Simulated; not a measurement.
EuFe2As2:

```
CELL_PARAMETERS angstrom
-1.95310 1.95310 6.06235
1.95310 -1.95310 6.06235
1.95310 1.95310 -6.06235
ATOMIC_POSITIONS crystal
Eu 0.00000 0.00000 0.00000
As 0.63750 0.63750 0.00000
As 0.36250 0.36250 0.00000
Fe 0.75000 0.25000 0.50000
Fe 0.25000 0.75000 0.50000
```

```yaml
Program: an electronic-structure code
Task: relaxation of cell and atoms
Functional: RPBE
Dispersion: D3(BJ)
Potentials_or_basis: built-in PAW
Cutoff: "420 eV (not typed: the program's choice for these potentials)"
k_mesh: 10 × 10 × 10
Occupations: fermi-dirac, width 0.05 eV
Spin: collinear spin, ferromagnetic start
Starting_moments: "[7.0, 0.0, 0.0, 3.0, 3.0] μB"
```

At the start: volume 18.50 Å³/atom.

Task: How do energy, volume and symmetry change on relaxing?

Result: It ends after 9 steps and the volume is 13.59 Å³/atom (-26.5 %); space group I4/mmm (No. 139, to 0.05 Å); moment 6.57 μB per cell.

Step by step:
```csv
step,energy change (eV),largest force (eV/Å),volume (Å³)
1,0.0000,1.1187,92.50
2,-1.6662,0.5012,81.06
3,-2.5042,0.3890,70.44
4,-2.7844,0.1923,67.98
5,-3.0557,0.5182,66.95
6,-3.1382,0.0787,67.88
7,-3.1383,0.0171,68.04
8,-3.1384,0.0043,67.95
9,-3.1304,0.0045,67.95
```

Final structure:
```yaml
crystal:
  lattice:
    - [-1.89333, 1.89333, 4.73878]
    - [1.89333, -1.89333, 4.73878]
    - [1.89333, 1.89333, -4.73878]
  atoms:
    - { symbol: Eu, position: [0.00000, 0.00000, 0.00000] }
    - { symbol: As, position: [0.62863, 0.62863, 0.00000] }
    - { symbol: As, position: [0.37137, 0.37137, 0.00000] }
    - { symbol: Fe, position: [0.75000, 0.25000, 0.50000] }
    - { symbol: Fe, position: [0.25000, 0.75000, 0.50000] }
```

Caveat: the electronic state changed during the relaxation; the volume moved by over 15 %; the plane-wave basis is chosen anew once the cell has moved, so the energies of steps on either side of that aren't comparable; the volume moved by -27 % from the deposited cell, more than functionals usually miss; without U or exact exchange the f levels are misplaced, which can close gaps and shift moments and volumes; only a ferromagnetic start was run, and an antiferromagnetic order may lie lower in energy; pairwise dispersion overbinds metals, which lowers pressure and volume; the PAW data sets come from PBE, with cores solved anew for the run's functional, which leaves a small shift of forces and pressure.

Cost: the RPBE+D3(BJ) cell relaxation behind this (5 atoms in its input) took 4.7 min of wall time on 2 threads of Intel Xeon Platinum 8488C (Sapphire Rapids), with a peak memory of 1.4 GiB. The command was `dft run input.yaml --threads 2 --pin off --max-ram 5632MiB --backend cpu --events-out ev --progress --plain --runs-dir out`. The host was shared with other jobs. The program was a development build.
